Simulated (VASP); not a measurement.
Crystal: SrAlSi.

```
Sr Al Si
1.0
     4.24978    0.00000    0.00000
    -2.12489    3.68042    0.00000
     0.00000    0.00000    4.77950
Sr Al Si
1 1 1
Direct
  0.00000 0.00000 0.00000
  0.66667 0.33333 0.50000
  0.33333 0.66667 0.50000
```

Measurements of this composition are mostly on another form, of space group No. 191.

```yaml
Program: VASP 6.6.1
Task: relaxation of cell and atoms
Functional: PBEsol
Potentials_or_basis: VASP PAW PBE potentials, release 64 (Sr_sv, Al, Si)
Cutoff: 600 eV
k_mesh: 12 × 12 × 8
Occupations: methfessel-paxton, width 0.1 eV
Spin: no spin polarisation
```

At the start: pressure -1.2 GPa; volume 24.92 Å³/atom.

Question: Where does the relaxation end?

Answer: Over 5 steps the energy falls by 4.4 meV/atom and the volume is 24.17 Å³/atom (-3.0 %); space group P-6m2 (No. 187, to 0.05 Å).

The path:
```tsv
step	energy change (eV)	largest force (eV/Å)	pressure (GPa)	volume (Å³)
1	0.0000	0.0000	-1.23	74.76
2	-0.0098	0.0000	0.19	72.71
3	-0.0099	0.0000	0.25	72.63
4	-0.0128	0.0000	0.06	72.56
5	-0.0131	0.0000	-0.03	72.52
```

Final structure:
```
CELL_PARAMETERS angstrom
4.24365 0.00000 0.00000
-2.12183 3.67511 0.00000
0.00000 0.00000 4.64977
ATOMIC_POSITIONS crystal
Sr 0.00000 0.00000 0.00000
Al 0.66667 0.33333 0.50000
Si 0.33333 0.66667 0.50000
```

Caveat: the PAW data sets were made with another functional, which shifts forces and pressure a little.

Timing: the PBEsol cell relaxation behind this (3 atoms in its input) took 2.5 min (wall time) on one MPI rank of Intel Xeon Platinum 8488C (Sapphire Rapids). The command was `mpirun -np 1 vasp_std > vasp.out`. The host was shared with other jobs.
